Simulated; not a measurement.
**Si: moving Si off its site**

Si, Fd-3m, a = 5.444 Å. The program: r2SCAN, PAW, 500 eV, Γ-centred 6×6×6 mesh on 8 atoms, Gaussian smearing 0.05 eV; no spin polarisation.

```
Si
1.0
     5.44421    0.00000    0.00000
     0.00000   -5.44421    0.00000
     0.00000    0.00000   -5.44421
Si
8
Direct
  0.50000 0.00000 0.00000
  0.00000 0.50000 0.00000
  0.00000 0.00000 0.50000
  0.50000 0.50000 0.50000
  0.75000 0.75000 0.75000
  0.25000 0.25000 0.75000
  0.25000 0.75000 0.25000
  0.75000 0.25000 0.25000
```

Atom 1 (Si) moves by x along the unit vector (0.577, 0.577, 0.577), with its periodic images; all else is held. y is the free energy of the cell over the start, F the force along the path summed over the moved atoms.

```tsv
x (Å)	y (meV)	F (eV/Å)
-0.450	929.8	3.16
-0.360	651.9	2.98
-0.270	400.4	2.58
-0.180	?	?
-0.090	52.5	1.12
0.000	0.0	0.00
0.180	268.0	-3.23
0.270	656.4	-5.49
0.360	1275.0	-8.37
0.450	2187.2	-12.06
```

**Question.** Fit y = c2 x² + c3 x³ + c4 x⁴ to the energies of the other rows, give the force constant, and predict energy and force of the missing row.

**Answer.** Least squares on the rows shown. y = 6977.9 x² + 6840.3 x³ + 3545.6 x⁴. The force constant is 2 c2 = 14.0 eV/Å² (for all images moving together, not for a lone atom). The force −dy/dx at the missing row is 1.93 eV/Å (computed 1.97). At x = -0.180 the fit asked for gives 189.9 meV. The run gave 193.6 meV, so the fit is 3.7 meV too low, within the rms miss on the fitted rows (5.8 meV).

Time and hardware: 10 of the runs behind this (r2SCAN single point; inputs of 8 atoms) needed 11 to 23 s of wall time each (median 18 s), on one thread of Intel Xeon at 2.7 GHz. Launch command: `dft run input.yaml --threads 1 --pin off --max-ram 2560MiB --backend cpu --events-out ev --progress --plain --runs-dir out`. The hosts were shared, so the times are rough. The program was a development build.
